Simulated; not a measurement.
The system is SnS2 (Berndtite-2T).

```xyz
3
Lattice="3.6390 0.0000 0.0000 -1.8195 3.1515 0.0000 0.0000 0.0000 5.8680" Properties=species:S:1:pos:R:3 pbc="T T T"
Sn    0.0000    0.0000    0.0000
S     1.8195    1.0505    4.4010
S     0.0000    2.1010    1.4670
```

Base run:

```yaml
Program: an electronic-structure code
Functional: PBEsol
Potentials_or_basis: built-in PAW
Cutoff: "420 eV (not typed: the program's choice for these potentials)"
k_mesh: 8 × 8 × 5
Occupations: gaussian, width 0.1 eV
Spin: no spin polarisation
```

Its results: band gap on the k mesh 1.37 eV, indirect (least direct gap 1.87 eV); pressure 1.2 GPa; largest force 0.099 eV/Å.

Q: The run is repeated on the same cell with these changes: functional from PBEsol to PBE; occupations from gaussian, width 0.1 eV to gaussian, width 0.05 eV. What comes out?

A: Band gap on the k mesh 1.46 eV, indirect (least direct gap 1.95 eV); pressure 4.3 GPa; largest force 0.248 eV/Å.

Caveats: odd divisions of the mesh miss points on the zone boundary, where band edges often lie, so the gap on the mesh can be too wide; spin-orbit coupling is left out, which moves the levels of the heavy elements; this functional lacks dispersion, which binds the layers, so the pressure and a relaxed spacing across them are unreliable; the PAW data sets come from PBE, with cores solved anew for the run's functional, which leaves a small shift of forces and pressure (some runs).

A k mesh can miss the band edges.

Wall-clock times with 3 atoms in the input: PBEsol single point, 0.54 s; PBE single point, 0.65 s. They ran on 2 threads of AMD EPYC 9R45 (Zen 5). Launch command: `dft run input.yaml --threads 2 --pin off --max-ram 5632MiB --backend cpu --events-out ev --progress --plain --runs-dir out`. The times give a sense of scale, and aren't a controlled comparison. The hosts were shared, so the times are rough. The program was a development build.
